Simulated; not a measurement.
**TaF3: stress in a strained cell**

Aim: deform TaF3 (equal xy, yz and zx engineering shear strains of -1 %) and compute stress, forces and field gradients with LAPW, PAW and all-electron datasets made for the crystal.

Method: DFT LDA, scalar-relativistic.

**1. Starting point**

Symmetry: Pm-3m, No. 221, cubic system. Conventional cell: a = 3.901 Å, b = 3.901 Å, c = 3.901 Å, α = 90.00°, β = 90.00°, γ = 90.00°. Around Ta (site symmetry m-3m) lie 6 F at 1.95 Å. F (site symmetry 4/mmm) is surrounded by 2 Ta at 1.95 Å.

Structure file:

```xyz
4
Lattice="3.9012 0.0000 0.0000 0.0000 3.9012 0.0000 0.0000 0.0000 3.9012" Properties=species:S:1:pos:R:3 pbc="T T T"
Ta    0.0000    0.0000    0.0000
F     1.9506    0.0000    0.0000
F     0.0000    1.9506    0.0000
F     0.0000    0.0000    1.9506
```

Atoms are numbered in the order of the input: Ta1, F2, F3, F4.

**2. After the deformation**

Space group Pm-3m before, R-3m after.

**3. LAPW, all electrons**

Input file input.yaml:

```yaml
crystal:
  lattice:
    - [3.9012, -0.019506, -0.019506]
    - [-0.019506, 3.9012, -0.019506]
    - [-0.019506, -0.019506, 3.9012]
  atoms:
    - { symbol: Ta, position: [0.0, 0.0, 0.0] }
    - { symbol: F, position: [0.5, 0.0, 0.0] }
    - { symbol: F, position: [0.0, 0.5, 0.0] }
    - { symbol: F, position: [0.0, 0.0, 0.5] }
kpoints:
  mp_grid: { grid: [7, 7, 7] }
  band_path:
    path:
      - [0.0, 0.0, 0.0]
      - [0.5, 0.0, 0.0]
      - [0.5, -0.5, 0.5]
      - [0.4901240068, -0.5098759932, 0.4901240068]
      - [0.4901240068, 0.4901240068, 0.4901240068]
      - [0.0, 0.0, 0.0]
      - [0.5, -0.5, 0.0]
    npoints: 5
scf:
  occupations: { method: fermi_dirac, width: 0.03 }
hamiltonian:
  xc: lda
  pseudopotentials: { kind: all_electron, lapw: { basis_error: 0.001 } }
output:
  forces: true
  stress: true
  eigenvalues: true
```

On the command line:

```console
$ dft run input.yaml --threads 1 --pin off --max-ram 4096MiB --backend cpu --events-out ev --progress --plain --runs-dir out
```

The log of the run, cut to the lines that bear on the results:

```text
LAPW: plane waves up to 11.507 Å⁻¹, error target 1.0e-3 eV per atom; small_component_spin mean_spin; F in spheres of 0.840 Å, 9 of its electrons in bands, Dirac shells []; Ta in spheres of 1.111 Å, 45 of its electrons in bands, Dirac shells []
[...]
Pseudopotentials: kind: all_electron
Pseudopotential: Ta, LAPW, valence charge 45, Koelling and Harmon's equation, gaussian nucleus
Pseudopotential: F, LAPW, valence charge 9, Koelling and Harmon's equation, gaussian nucleus
Functional definition: SPW92
[...]
Crystal: 4 atoms, lattice volume = 59.369 Å³
Basis set: ecut = 504.44283925799783 eV, 1533 PW (Γ), exchange–correlation at level 2
Bands: 44, of which v1, the nominal top of the filled ones, is band 36 counted from 1 (35 counted from 0)
Symmetry: 12 space group operations
Space group: R-3m (ITA 166), of the structure as read, at distance tolerance 3.9e-5 Å
k-points: 44 of 343
[...]
SCF iter   1: F=—  HF=-432434.556430 eV  |F-HF|=—  |Δ(HF+E_count)|=         —  Δρ=6.16e-2  dr2=2.11e0  ethr=2.93e-3  ⟨swp⟩=2.0  Hψ=12360  notcnv=0
[...]
the basis was enlarged: its passes take 267.4 KiB over the memory plan, 1 of 1 planned eigensolver slots
[...]
SCF iter  10: F=-432433.230914 eV  HF=-432433.230914 eV  |F-HF|=1.80e-9  |Δ(HF+E_count)|=   1.11e-9  Δρ=3.75e-6  dr2=1.92e-8  ethr=3.76e-10  ⟨swp⟩=2.7  Hψ=5521  notcnv=0
[...]
NSCF: frozen V_eff on 31 k-points
SCF converged after 10 iterations
Free energy (F): -432433.230914 eV
[...]
E sigma→0 (E₀):  -432433.222956 eV
Entropy (-TS):   -0.015916 eV (-3.979 meV/atom)
Fermi energy:    11.540930 eV
[...]
--- Forces (eV/Å), atoms counted from 1 ---
  atom   1  Ta     0.00000000    -0.00000000    -0.00000000
  atom   2  F      0.00000000     0.00000000    -0.00000000
  atom   3  F      0.00000000     0.00000000    -0.00000000
  atom   4  F      0.00000000     0.00000000    -0.00000000
[...]
--- Stress (GPa, compression-positive) ---
       15.520371      -0.325284      -0.325284
       -0.325284      15.520371      -0.325284
       -0.325284      -0.325284      15.520371
  P = ⅓ Tr σ = 15.5204 GPa (155.204 kbar)
--- Band table (eV; the first three rows and the last of 44) ---
[...]
```

It took 1.8 min on 1 thread of Arm Neoverse V1, shared host; peak memory 0.7 GiB.

This run gives: pressure 15.52 GPa; no gap.

**4. PAW with frozen cores**

Input file input.yaml:

```yaml
crystal:
  lattice:
    - [3.9012, -0.019506, -0.019506]
    - [-0.019506, 3.9012, -0.019506]
    - [-0.019506, -0.019506, 3.9012]
  atoms:
    - { symbol: Ta, position: [0.0, 0.0, 0.0] }
    - { symbol: F, position: [0.5, 0.0, 0.0] }
    - { symbol: F, position: [0.0, 0.5, 0.0] }
    - { symbol: F, position: [0.0, 0.0, 0.5] }
kpoints:
  mp_grid: { grid: [7, 7, 7] }
scf:
  occupations: { method: fermi_dirac, width: 0.03 }
hamiltonian:
  xc: lda
  pseudopotentials: { kind: paw }
output:
  forces: true
  stress: true
  eigenvalues: true
  efg: { contact_densities: true }
```

On the command line:

```console
$ dft run input.yaml --threads 1 --pin off --max-ram 4096MiB --backend cpu --events-out ev --progress --plain --runs-dir out
```

The log of the run:

```text
Ta: output.efg is read without spin–orbit coupling, which moves field gradients at and beside such atoms by some per cent and up to a factor of two; PAW files take it under magnetization.noncollinear and magnetization.spin_orbit
Engine: dft
Pseudopotentials: kind: paw
Pseudopotential: Ta, paw, valence charge 13, recommended cutoff 420 eV (normal)
Pseudopotential: F, paw, valence charge 7, recommended cutoff 420 eV (normal)
[... 1 set-up line as earlier in the session ...]
  exchange = slater_x
  correlation = pw_c
Crystal: 4 atoms, lattice volume = 59.369 Å³
Basis set: ecut = 420 eV, 1177 PW (Γ)
Bands: 21, of which v1, the nominal top of the filled ones, is band 17 counted from 1 (16 counted from 0)
[... 2 set-up lines as earlier in the session ...]
k-points: 44 of 343
Non-local potential: Ta, projectors of the file, l = 0: 3, l = 1: 2, l = 2: 2, l = 3: 1
Non-local potential: F, projectors of the file, l = 0: 2, l = 1: 2, l = 2: 1
PAW form: soft (Blöchl's): semilocal exchange-correlation on the pseudo side does not see the compensation charge
PAW frozen core: Ta, regenerated for the run's functional, and the local potential with it (the file was generated under x = pbe(κ = 0.804, μ = 0.2195149727645171), c = pbe(β = 0.06672455060314922))
PAW frozen core: F, regenerated for the run's functional, and the local potential with it (the file was generated under x = pbe(κ = 0.804, μ = 0.2195149727645171), c = pbe(β = 0.06672455060314922))
PAW one-centre angular grid: Ta, 590 points (default); XC on 64 Gauss nodes
PAW one-centre angular grid: F, 110 points (default); XC on 64 Gauss nodes
Initial density: superposition of atomic densities (neutral atoms: chi_scale 0, normalization atom), corrected by the library's trained network
Initial wavefunctions: pseudopotential atomic-orbital guess
Functional: x = slater, c = lda
SCF iter   1: F=—  HF=-12064.845664 eV  |F-HF|=—  |Δ(HF+E_count)|=         —  Δρ=2.00e-2  dr2=1.60e-1  ethr=1.77e-3  ⟨swp⟩=6.0  Hψ=4473  notcnv=0
preconditioner: auto → LDOS  [metal: Δε(μ)=0.008 eV  Ē_g=15.120 eV  σ=0.030 eV  W_gap=0.07  n_scr=18 (ndim 8)  ℏωp=24.6 eV  f_vac=0.260  D(μ)=5.85/eV (n_scr^D=80)  β→1.0]
SCF iter   2: F=—  HF=-12064.806813 eV  |F-HF|=—  |Δ(HF+E_count)|=   3.89e-2  Δρ=7.86e-3  dr2=2.24e-2  ethr=4.71e-4  ⟨swp⟩=2.1  Hψ=1920  notcnv=0  defer=5
SCF iter   3: F=—  HF=-12064.801858 eV  |F-HF|=—  |Δ(HF+E_count)|=   4.95e-3  Δρ=4.03e-3  dr2=8.70e-3  ethr=6.60e-5  ⟨swp⟩=2.2  Hψ=1625  notcnv=0  defer=5
SCF iter   4: F=—  HF=-12064.800062 eV  |F-HF|=—  |Δ(HF+E_count)|=   1.80e-3  Δρ=1.29e-3  dr2=1.24e-3  ethr=2.56e-5  ⟨swp⟩=2.2  Hψ=1488  notcnv=0  defer=5
SCF iter   5: F=—  HF=-12064.799765 eV  |F-HF|=—  |Δ(HF+E_count)|=   2.97e-4  Δρ=2.79e-4  dr2=4.23e-5  ethr=3.64e-6  ⟨swp⟩=2.3  Hψ=1404  notcnv=0  defer=5
SCF iter   6: F=—  HF=-12064.799764 eV  |F-HF|=—  |Δ(HF+E_count)|=   8.26e-7  Δρ=9.61e-5  dr2=1.46e-5  ethr=1.24e-7  ⟨swp⟩=2.5  Hψ=1638  notcnv=0  defer=5
SCF iter   7: F=—  HF=-12064.799766 eV  |F-HF|=—  |Δ(HF+E_count)|=   1.77e-6  Δρ=4.73e-5  dr2=1.92e-6  ethr=4.28e-8  ⟨swp⟩=2.1  Hψ=1164  notcnv=0  defer=5
SCF iter   8: F=-12064.799766 eV  HF=-12064.799766 eV  |F-HF|=8.11e-9  |Δ(HF+E_count)|=   3.07e-8  Δρ=5.41e-6  dr2=1.71e-8  ethr=2.94e-10  ⟨swp⟩=4.1  Hψ=3952  notcnv=0
SCF 1 converged in 8 iterations: F = -12064.799766 eV  dr2 = 1.71e-8
SCF converged after 8 iterations
Free energy (F): -12064.799766 eV
Harris-Foulkes:  -12064.799766 eV  (|F-HF|=8.11e-9)
Internal energy: -12064.783766 eV  (E = F + TS)
E sigma→0 (E₀):  -12064.791766 eV
Entropy (-TS):   -0.016000 eV (-4.000 meV/atom)
Fermi energy:    9.663171 eV
--- Per-component energies (eV) ---
  E_band       = -384.870505
  E_kinetic    = 992.038429
  E_local      = -3351.949788  (includes V_loc(G=0)·N_el)
  E_nonlocal   = 249.991855
  E_hartree    = 1276.529326
  E_xc         = -450.234195
  E_vxc        = -506.087328  (∫ρ·V_xc dr)
  E_paw        = -8714.158886  (= ΣΔE_a)
  E_vpaw       = -321.933422  (= ΣTr[D̂ρ^β])
  E_aug_tail   = 0.005968  (compensation charges beyond the density's cutoff)
  E_ewald      = -2067.605135
  E_core_change = 0.598658  (= ΣΔE_core)
  E_smearing   = -0.016000  (= −TS)
  E_closure    = 0.000000  (closes the sum)
  Σ components = -12064.799766   (vs F -12064.799766, Δ=0.00e0)
--- Forces (eV/Å), atoms counted from 1 ---
  atom   1  Ta     0.00000000    -0.00000000     0.00000000
  atom   2  F      0.00000000     0.00000000     0.00000000
  atom   3  F     -0.00000000     0.00000000    -0.00000000
  atom   4  F     -0.00000000    -0.00000000     0.00000000
  max |Σ_I F_I| component: 3.68e-30 eV/Å
--- Stress (GPa, compression-positive) ---
       15.584661      -0.329081      -0.329081
       -0.329081      15.584661      -0.329081
       -0.329081      -0.329081      15.584661
  P = ⅓ Tr σ = 15.5847 GPa (155.847 kbar)
--- PAW observables at the nuclei: V_zz in 10²¹ V/m², potentials from the cell's mean, atoms counted from 1 ---
  atom   1  Ta V_zz =    +1.167443   η = 0.0000   by run symmetry: allowed
            electrostatic potential = -14486.454957 V   contact ρ = 8123557.980118 e/Å³
  atom   2  F  V_zz =    +6.996030   η = 0.0039   by run symmetry: allowed
            electrostatic potential = -736.881419 V   contact ρ = 3084.261259 e/Å³
  atom   3  F  V_zz =    +6.996030   η = 0.0039   by run symmetry: allowed
            electrostatic potential = -736.881419 V   contact ρ = 3084.261259 e/Å³
  atom   4  F  V_zz =    +6.996030   η = 0.0039   by run symmetry: allowed
            electrostatic potential = -736.881419 V   contact ρ = 3084.261259 e/Å³
--- Band table (eV; the first three rows and the last of 44) ---
  k-point 0: bands = ["-60.4339", "-27.2970", "-27.2970", "-27.2726", "-18.9191", "-18.5950", "-18.5950", "-0.4217", "-0.4217", "-0.3873", "0.5090", "0.5447", "0.5447", "0.5892", "0.5892", "0.5971", "8.3991", "8.3991", "8.4061", "9.0404", "12.2720"]
  k-point 1: bands = ["-60.4336", "-27.3623", "-27.2959", "-27.2778", "-18.8597", "-18.5936", "-18.4261", "-0.8021", "-0.4128", "-0.3905", "0.2724", "0.4061", "0.4267", "0.5255", "0.5481", "0.5938", "8.4188", "8.7059", "8.7106", "9.3470", "12.2971"]
  k-point 2: bands = ["-60.4330", "-27.5142", "-27.2933", "-27.2762", "-18.8166", "-18.5906", "-17.9407", "-1.9229", "-0.3828", "-0.3644", "-0.0150", "0.1185", "0.1321", "0.4586", "0.5490", "0.5977", "8.4572", "9.3955", "9.4014", "10.1310", "12.3508"]
  k-point 43: bands = ["-60.4298", "-27.6272", "-27.6268", "-27.5935", "-17.5089", "-17.4911", "-17.4888", "-2.8190", "-2.8185", "-2.7772", "-1.5622", "-1.5450", "-1.5068", "1.1628", "1.1670", "1.1834", "11.2796", "11.3168", "11.3334", "13.2289", "15.8619"]
```

Wall time 5.2 s (1 thread of Arm Neoverse V1, shared host); peak memory 0.38 GiB.

Result: pressure 15.58 GPa; no gap; Vzz Ta1 1.17 (η = 0.00), F2 7.00 (η = 0.00) (10²¹ V/m²).

**5. Datasets made for this crystal**

input.yaml: that of step 4 with these lines changed.

```diff
@@ -16,3 +16,3 @@
   xc: lda
-  pseudopotentials: { kind: paw }
+  pseudopotentials: { kind: all_electron, datasets: crystal }
 output:
```

On the command line:

```console
$ dft run input.yaml --threads 1 --pin off --max-ram 4096MiB --backend cpu --events-out ev --progress --plain --runs-dir out
```

The log of the run, cut to the lines that bear on the results:

```text
[...]
band count auto-derived: 30 (N_el = 48.0; filled up to band 24; 29 by the electrons, moments and atoms)
Ta: output.efg is read without spin–orbit coupling, which moves field gradients at and beside such atoms by some per cent and up to a factor of two; PAW files take it under magnetization.noncollinear and magnetization.spin_orbit
[...]
[... 1 set-up line as earlier in the session ...]
Pseudopotential: Ta, paw, valence charge 27, recommended cutoff 540 eV (normal), Koelling and Harmon's equation, gaussian nucleus
Pseudopotential: F, paw, valence charge 7, recommended cutoff 540 eV (normal), Koelling and Harmon's equation, gaussian nucleus
[... 1 set-up line as earlier in the session ...]
[...]
Crystal: 4 atoms, lattice volume = 59.369 Å³
Basis set: ecut = 540 eV, 1731 PW (Γ)
Bands: 30, of which v1, the nominal top of the filled ones, is band 24 counted from 1 (23 counted from 0)
[... 1 set-up line as earlier in the session ...]
[...]
--- Stress (GPa, compression-positive) ---
       15.520746      -0.325485      -0.325485
       -0.325485      15.520746      -0.325485
       -0.325485      -0.325485      15.520746
  P = ⅓ Tr σ = 15.5207 GPa (155.207 kbar)
--- PAW observables at the nuclei: V_zz in 10²¹ V/m², potentials from the cell's mean, atoms counted from 1 ---
  atom   1  Ta V_zz =    +0.957016   η = 0.0000   by run symmetry: allowed
            electrostatic potential = -14479.957644 V   contact ρ = 8119422.232018 e/Å³
  atom   2  F  V_zz =    +7.003824   η = 0.0042   by run symmetry: allowed
            electrostatic potential = -734.793656 V   contact ρ = 3085.249727 e/Å³
  atom   3  F  V_zz =    +7.003824   η = 0.0042   by run symmetry: allowed
            electrostatic potential = -734.793656 V   contact ρ = 3085.249727 e/Å³
  atom   4  F  V_zz =    +7.003824   η = 0.0042   by run symmetry: allowed
            electrostatic potential = -734.793656 V   contact ρ = 3085.249727 e/Å³
--- Band table (eV; the first three rows and the last of 44) ---
[...]
```

Run time: 32 s. Hardware: 1 thread of Arm Neoverse V1, shared host; peak memory 0.81 GiB.

Result: pressure 15.52 GPa; no gap; Vzz Ta1 0.96 (η = 0.00), F2 7.00 (η = 0.00) (10²¹ V/m²).

**6. Side by side**

Stress (GPa, compression positive):

| method | xx | yy | zz | yz | xz | xy |
| --- | --- | --- | --- | --- | --- | --- |
| LAPW | 15.52 | 15.52 | 15.52 | -0.33 | -0.33 | -0.33 |
| PAW | 15.58 | 15.58 | 15.58 | -0.33 | -0.33 | -0.33 |
| crystal datasets | 15.52 | 15.52 | 15.52 | -0.33 | -0.33 | -0.33 |

| method | pressure (GPa) | Vzz Ta1 (10²¹ V/m²) | Vzz F2 (10²¹ V/m²) | SCF cycles, by the record's count |
| --- | --- | --- | --- | --- |
| LAPW | 15.52 | – | – | 10 |
| PAW | 15.58 | 1.17 | 7.00 | 8 |
| crystal datasets | 15.52 | 0.96 | 7.00 | 10 |

**7. What came out**

```
                                 quantity                                              value
                                 pressure  LAPW 15.52, PAW 15.58, crystal datasets 15.52 GPa
largest shear or deviatoric stress (LAPW)                                           0.33 GPa
```

What this shows: The largest part of the stress beyond the pressure is 0.33 GPa in size; the atoms are carried along and not relaxed. No run of the undeformed cell stands beside it, so pressure and stress hold what the given cell had before the change, as far as its symmetry allows. PAW: stress within 0.07 GPa of LAPW. Crystal datasets: stress within 0.01 GPa of LAPW. Spin-orbit coupling is left out, though the cell holds Ta; in elements this heavy it can shift bands and gaps by tenths of an eV.
